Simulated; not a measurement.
This script for a single point of BAs (distorted cell) with the program's Python interface holds a mistake.

The script, `bas.py`:
```python
"""SCF run for BAs with displaced atoms."""

from collections import Counter
import warnings

import dft as az
import numpy as np
from pymatgen.core import Structure
from pymatgen.symmetry.analyzer import SpacegroupAnalyzer

warnings.simplefilter("ignore", az.DeckWarning)

system = (
    az.Lattice.from_parameters(3.377849, 3.377849, 3.377849, alpha=60.0, beta=60.0, gamma=60.0)
    .atom("B", [0.01734, 0.9949, 0.97714])
    .atom("As", [0.23491, 0.20899, 0.25233])
)

# settings of the run
job = system.calculation()
job = job.occupations(az.OccupationsMethod.FIXED)
job = job.kpoints(spacing=0.54).scf(tolerance=1e-07)
job = job.basis(450)
job = job.functional("pbe")
job = job.band_table()
job = job.forces()
history = []
out = job.session().plan().execute(on_event=lambda event: history.append(event["data"]["dr2_ev"]) if event["event"] == "scf_iter" else None)
r = out.report
print("density residual by iteration (eV):", " ".join(f"{value:.1e}" for value in history[:40]))

n_atoms = len(r["lattice"]["sites"])
print("F =", round(r["free_energy_ev"], 4), "eV for", n_atoms, "atoms")
print("E(sigma -> 0) =", round(r["energy_sigma0_ev"], 4), "eV, TS =", round(r["entropy_ts_ev"], 5), "eV")
print("closed by", r["closed_by"], "after", r["n_iterations"], "iterations")

used = r["setup"]
print("cutoffs (eV):", used["ecut_ev"], used["ecutrho_ev"], " FFT grid:", used["fft_dense"])
print("cell volume {:.3f} A^3, {} symmetry operations".format(used["cell_volume_ang3"], used["n_sym_ops"]))

final = Structure(out.lattice.cell_ang, [s.symbol for s in out.lattice.sites], [s.position_frac for s in out.lattice.sites])
# shortest distances, periodic images included
shortest = {}
for site, neighbours in zip(final, final.get_all_neighbors(5.0)):
    for other in neighbours:
        pair = "-".join(sorted((site.specie.symbol, other.specie.symbol)))
        shortest[pair] = min(shortest.get(pair, 9e9), other.nn_distance)
for pair, distance in sorted(shortest.items(), key=lambda item: item[1]):
    print(f"shortest {pair:6s} {distance:.4f} A")

# direct or indirect, as far as the mesh can tell
levels = np.array(r["eigenvalues_ev"])
filled = round(r["n_electrons"] / 2)
top, bottom = levels[:, filled - 1], levels[:, filled]
print("top of band", filled, "at k =", r["kpoints_frac"][top.argmax()], f"{top.max():.4f} eV")
print("bottom of band", filled + 1, "at k =", r["kpoints_frac"][bottom.argmin()], f"{bottom.min():.4f} eV")
print(f"gap by band count {bottom.min() - top.max():.3f} eV, least direct gap {(bottom - top).min():.3f} eV")

# forces, one row an atom
forces = np.array(r["forces_ev_ang"])
norms = np.linalg.norm(forces, axis=1)
print("largest force {:.4f} eV/A on atom {}".format(norms.max(), norms.argmax()))
print(np.array2string(forces, precision=4, suppress_small=True))

analyser = SpacegroupAnalyzer(final, symprec=0.01)
standard = analyser.get_conventional_standard_structure()
print(analyser.get_crystal_system(), analyser.get_space_group_symbol(), len(standard), "atoms in the conventional cell")
print("a b c (A):", [round(x, 4) for x in standard.lattice.abc], " angles:", [round(x, 2) for x in standard.lattice.angles])
print(f"mass density {float(final.density):.3f} g/cm^3")
```

```console
$ python bas.py
RunWarning: iter 1: σ=0 fill of 9 bands saw a band overlap (occupied 12.2490 eV > unoccupied 12.0993 eV) — on an unconverged iterate often a transient of an unconverged empty band; one that stands at the close is told there (band_overlap_at_count); if the run [...]
RunWarning: the bands overlap at the fill by count (9 filled at each k-point of a channel): the highest filled level, 12.272826 eV at k-index 0, stands 0.1668 eV over the lowest empty one, 12.106032 eV at k-index 48, so that a fill of the lowest levels lies [...]
density residual by iteration (eV): 5.9e-04 7.2e-05 2.6e-06 3.0e-07 4.6e-08 2.1e-09
F = -5011.8127 eV for 2 atoms
E(sigma -> 0) = -5011.8127 eV, TS = 0.0 eV
closed by deck_thresholds after 6 iterations
cutoffs (eV): 450.0 1800.0  FFT grid: [24, 24, 24]
cell volume 27.252 A^3, 1 symmetry operations
shortest As-B   1.9529 A
shortest B-B    3.3778 A
shortest As-As  3.3778 A
top of band 9 at k = [0.0, 0.0, 0.0] 12.2728 eV
bottom of band 10 at k = [0.4, 0.4, 0.0] 12.1060 eV
gap by band count -0.167 eV, least direct gap 1.283 eV
largest force 2.8015 eV/A on atom 1
[[-2.2589 -1.3695  0.9327]
 [ 2.2589  1.3695 -0.9327]]
triclinic P1 2 atoms in the conventional cell
a b c (A): [3.3778, 3.3778, 3.3778]  angles: [90.0, 120.0, 120.0]
mass density 5.224 g/cm^3
```
(Warnings from the package without file and line, shortened.)

The script ran to its end, but the result can't be trusted. Why?

The fault: fixed occupations, though the bands overlap at this level of theory. The change:

```diff
--- before
+++ after
@@ -20,3 +20,3 @@
 job = system.calculation()
-job = job.occupations(az.OccupationsMethod.FIXED)
+job = job.occupations("fermi_dirac", width=0.1)
 job = job.kpoints(spacing=0.54).scf(tolerance=1e-07)
```

With that change:

Output of `python bas.py`:
```text
density residual by iteration (eV): 1.7e-04 3.4e-05 6.8e-06 3.0e-07 1.6e-08 4.4e-09
F = -5011.8187 eV for 2 atoms
E(sigma -> 0) = -5011.8165 eV, TS = 0.00456 eV
closed by deck_thresholds after 6 iterations
cutoffs (eV): 450.0 1800.0  FFT grid: [24, 24, 24]
cell volume 27.252 A^3, 1 symmetry operations
shortest As-B   1.9529 A
shortest B-B    3.3778 A
shortest As-As  3.3778 A
top of band 9 at k = [0.0, 0.0, 0.0] 12.2567 eV
bottom of band 10 at k = [0.4, 0.4, 0.0] 12.1047 eV
gap by band count -0.152 eV, least direct gap 1.295 eV
largest force 2.6785 eV/A on atom 1
[[-2.1702 -1.3081  0.868 ]
 [ 2.1702  1.3081 -0.868 ]]
triclinic P1 2 atoms in the conventional cell
a b c (A): [3.3778, 3.3778, 3.3778]  angles: [90.0, 120.0, 120.0]
mass density 5.224 g/cm^3
```

Reading the output:
- Total energies depend on the potentials; only differences at equal settings carry meaning. A total without «per atom» is that of the cell as typed.
- The computed bands are complete only to about 3.8 eV above the Fermi level.
- For a metal this mesh is far too coarse, so the numbers only illustrate the procedure.
- A gap by band count of zero or less means overlapping bands, a metal.
- The cell is a database structure, distorted on purpose.
- Levels are Kohn-Sham eigenvalues on this mesh, without spin-orbit coupling.
- Wall time of the script: 2.3 s on 1 thread of Arm Neoverse V2, on a shared host, peak memory 0.41 GiB.

(Lines on the test bed's own set-up are left out of the output.)
